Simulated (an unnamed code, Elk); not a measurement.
## Spin–orbit splittings in ZrC

```yaml
crystal:
  lattice:
    - [0.00000, 2.35021, 2.35021]
    - [2.35021, 0.00000, 2.35021]
    - [2.35021, 2.35021, 0.00000]
  atoms:
    - { symbol: Zr, position: [0.50000, 0.50000, 0.50000] }
    - { symbol: C, position: [0.00000, 0.00000, 0.00000] }
```

Atoms are numbered in the order listed.

Structure: COD 1562921, as refined from experiment and not relaxed.

Levels of theory: DFT, PBE, all-electron APW+lo, Dirac cores, scalar-relativistic bands (Elk 11.2.3 with local patches); DFT, PBE, all-electron APW+lo, Dirac cores, scalar-relativistic bands with second-variational spin-orbit coupling (Elk 11.2.3 with local patches).

Numerical set-up: a Γ-centred 11×11×11 k mesh, Fermi–Dirac smearing of 0.0272 eV, R·Kmax = 8 on the mean sphere radius, lmax = 10, no spin polarisation; the unnamed code's LAPW agrees with Elk's plain run of this crystal in finding no gap (where the two part, Elk's levels and gaps are left out).

Levels between -8 and 5 eV, each run counted from its own valence-band top where it has a gap, else its Fermi level. Scalar levels are listed once for both spins; with the coupling every spinor state is counted. Levels near the edges of the range can cross them.

(1) At Γ (0.000, 0.000, 0.000) the scalar-relativistic levels are 0.90 (×3), 1.04 (×3), 2.77 (×2). What are they with spin–orbit coupling?

(2) At W (0.500, 0.250, 0.750) the scalar-relativistic levels are -2.70, -2.40 (×2), 3.25 (×2). What are they with spin–orbit coupling?

(3) At U (0.625, 0.250, 0.625) the scalar-relativistic levels are -3.10, -2.35, -1.63, 1.45, 4.85. What are they with spin–orbit coupling?

Results:

(1) 0.85 (×2), 0.91 (×4), 1.01 (×4), 1.08 (×2), 2.77 (×4).

(2) -2.71 (×2), -2.48 (×2), -2.34 (×2), 3.23 (×2), 3.25 (×2).

(3) -3.11 (×2), -2.35 (×2), -1.63 (×2), 1.45 (×2), 4.84 (×2).

Wall times with 2 atoms in the input: unnamed code, 26 s, on one thread of Arm Neoverse V2. The hosts were shared, so the times are rough. The unnamed code was a development build.
